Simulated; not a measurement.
Input and command of a calculation (plane waves; scalar-relativistic PAW potentials unless the input names others):

```yaml
crystal:
  lattice:
    - [5.3418089665, 0.0, 0.0]
    - [2.0703166497, 5.4821735857, 0.0]
    - [0.0, 0.0, 24.7831419338]
  atoms:
    - { symbol: P, position: [0.7227029246, 0.1894062158, 0.3026250675], spin: 2.0 }
    - { symbol: P, position: [0.2772970754, 0.3105937842, 0.3026250675] }
    - { symbol: P, position: [0.7772970754, 0.8105937842, 0.3280069411] }
    - { symbol: P, position: [0.2227029246, 0.6894062158, 0.3280069411] }
    - { symbol: P, position: [0.7786449884, 0.3172663727, 0.3857059864] }
    - { symbol: P, position: [0.2213550116, 0.1827336273, 0.3857059864] }
    - { symbol: Mo, position: [0.5, 0.75, 0.4017676388] }
    - { symbol: Mo, position: [0.5, 0.25, 0.455088825] }
    - { symbol: P, position: [0.2213550116, 0.6827336273, 0.4711504774] }
    - { symbol: P, position: [0.7786449884, 0.8172663727, 0.4711504774] }
    - { symbol: P, position: [0.2227029246, 0.1894062158, 0.5288495226] }
    - { symbol: P, position: [0.7772970754, 0.3105937842, 0.5288495226] }
    - { symbol: P, position: [0.2772970754, 0.8105937842, 0.5542313963] }
    - { symbol: P, position: [0.7227029246, 0.6894062158, 0.5542313963] }
    - { symbol: P, position: [0.2786449884, 0.3172663727, 0.6119304415] }
    - { symbol: P, position: [0.7213550116, 0.1827336273, 0.6119304415] }
    - { symbol: Mo, position: [0.0, 0.75, 0.6279920939] }
    - { symbol: Mo, position: [0.0, 0.25, 0.6813132801] }
    - { symbol: P, position: [0.7213550116, 0.6827336273, 0.6973749325] }
    - { symbol: P, position: [0.2786449884, 0.8172663727, 0.6973749325] }
basis:
  ecutwfc: 420
kpoints:
  mp_grid: { grid: [7, 7, 1] }
hamiltonian:
  xc: pbe
scf:
  occupations: { method: gaussian, width: 0.1 }
  max_iter: 75
output:
  forces: true
  eigenvalues: true
  stress: true
efield:
  axis: 3
  dipole_correction: true
  ramp_width: 0.04
```

```bash
dft run input.yaml --threads 2 --pin off --max-ram 5120MiB --backend cpu --events-out ev --progress --plain --runs-dir out
```

Task: What is wrong with this input?

Result: The program refuses it, because of a moment without spin polarisation (crystal.atoms[0].spin: not typed → 2.0). Without that key it is accepted.

Abridged log:
```
Error: inconsistent input (magnetization.spin_polarized): false but per-atom `spin:`, `per_species`, `initial_magnetization`, `magnetic_field`, or `spin_locking` is set
```